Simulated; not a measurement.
Crystal: BP.

```
P B
1.0
     3.20885    0.00000    0.00000
     1.60443    2.77895    0.00000
     1.60443    0.92632    2.62002
P B
1 1
Direct
  0.74601 0.76494 0.74784
  0.99461 0.98490 0.05095
```

The cell isn't the ideal one: atoms moved at random, drawn with an rms of 0.1 Å.

| Item | Value |
| --- | --- |
| Program | unnamed code |
| Task | relaxation of the atoms |
| Functional | LDA |
| Potentials or basis | built-in PAW large core |
| Cutoff | 420 eV |
| Density cutoff | 1680 eV |
| k mesh | 8 × 8 × 8 |
| Occupations | methfessel-paxton, width 0.05 eV |
| Spin | collinear spin, ferromagnetic start |
| Starting moments | [0.5, 0.0] μB |

At the start: volume 11.68 Å³/atom.

Question: Where does the relaxation end?

Answer: Over 5 steps the energy falls by 112.9 meV/atom; space group F-43m (No. 216, to 0.05 Å); moment 0.00 μB per cell.

Step by step:
```csv
step,energy change (eV),largest force (eV/Å)
1,0.0000,3.2695
2,-0.1577,1.7162
3,-0.2258,0.0103
4,-0.2258,0.0104
5,-0.2258,0.0000
```

Final structure:
```xyz
2
Lattice="3.2089 0.0000 0.0000 1.6044 2.7789 0.0000 1.6044 0.9263 2.6200" Properties=species:S:1:pos:R:3 pbc="T T T"
P     4.8372    2.8013    2.0289
B     4.8372    2.8013    0.0639
```

Caveat: the starting moments weren't kept; the thresholds are loose for stress.

Time and hardware: the LDA relaxation behind this (2 atoms in its input) needed 28 s (wall time) on 2 threads of Arm Neoverse V1. The host was shared, and the program was a development build.
